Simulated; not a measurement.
**PdRh: the effect of functional**

The system is PdRh.

```
Pd Rh
1.0
     1.39736    0.80677    4.55440
    -1.39736    0.80677    4.55440
     0.00000   -1.61354    4.55440
Pd Rh
1 1
Direct
  0.00000 0.00000 0.00000
  0.50000 0.50000 0.50000
```

The cell comes from a database or a generator and needn't be the stable form of this composition.

The cell isn't the ideal one: volume scaled by 1.04.

Alike in all runs:

| Property | Result |
| --- | --- |
| Program | unnamed code |
| Task | single point |
| Potentials or basis | built-in PAW |
| k mesh | 11 × 11 × 11 |
| Occupations | fermi-dirac, width 0.05 eV |
| Spin | no spin polarisation |

```tsv
functional	cutoff	pressure (GPa)
LDA	420 eV (not typed: the program's choice for these potentials)	?
PBEsol	420 eV (not typed: the program's choice for these potentials)	-18.1
r2SCAN	500 eV (not typed: the program's choice for these potentials)	-14.1
```

Task: What does the run with functional LDA give?

Result: Pressure -23.3 GPa.

Caveats: the PAW data sets come from PBE, with cores solved anew for the run's functional, which leaves a small shift of forces and pressure.

Runs at the PBE level aren't shown here.

Wall-clock times with 2 atoms in the input: PBEsol single point, 3.4 s; LDA single point, 4.3 s; r2SCAN single point, 13 s. They ran on one thread of Intel Xeon at 2.3 GHz. This isn't a like-for-like benchmark. The hosts were shared with other jobs. The program was a development build.
